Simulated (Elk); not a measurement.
## HfO2 under changes of volume

One of the cells (11.152 Å³/atom); the others are scaled copies at fixed shape and fractional positions:

```
CELL_PARAMETERS angstrom
0.00000 2.55750 2.55750
2.55750 0.00000 2.55750
2.55750 2.55750 0.00000
ATOMIC_POSITIONS crystal
Hf 0.00000 0.00000 0.00000
O 0.75000 0.75000 0.75000
O 0.25000 0.25000 0.25000
```

Measurements of this composition are mostly on another form, of space group No. 14.

- Program: Elk 11.2.3 (patched build)
- Functional: PBE
- Potentials or basis: APW+lo converged
- rgkmax: 10
- k mesh: 9 × 9 × 9
- Occupations: fermi-dirac, width 0.05 eV
- Spin: no spin polarisation

```tsv
volume (Å³/atom)	energy over the lowest point (meV/atom)	gap on the mesh (eV)
10.483	?	?
10.706	7.10	3.94
10.929	0.00	3.88
11.152	0.17	3.83
11.375	6.87	3.77
11.598	19.46	3.72
11.821	37.36	3.67
```

Q: What does the run at 10.483 Å³/atom give?

A: Energy over the lowest point 22.27 meV/atom; gap on the mesh 3.99 eV.

Worked out: A Birch-Murnaghan fit of order 3 (a polynomial in V^(-2/3)) to the other rows has its minimum at 11.03 Å³/atom with B0 = V·E''(V) = 245 GPa and B' = 4.2. It gives 22.26 meV/atom at 10.483 Å³/atom, against the run's 22.27. A straight line through the other rows of the gap, of slope -2.73 eV per unit of ln V, extrapolates to 4.00 eV, against the run's 3.99.

Energies are extrapolated to zero smearing.

Caveats: spin-orbit coupling is left out, which moves the levels of the heavy elements; an odd mesh through Γ misses points on the zone boundary, where band edges often lie.

Run times: 7 timed runs behind this (PBE equation of state; inputs of 3 atoms) took 70 to 83 s of wall time each (median 76 s), on 4 threads of Arm Neoverse V2. Launch command: `OMP_NUM_THREADS=4 elk`. The hosts were shared, so the times are rough.
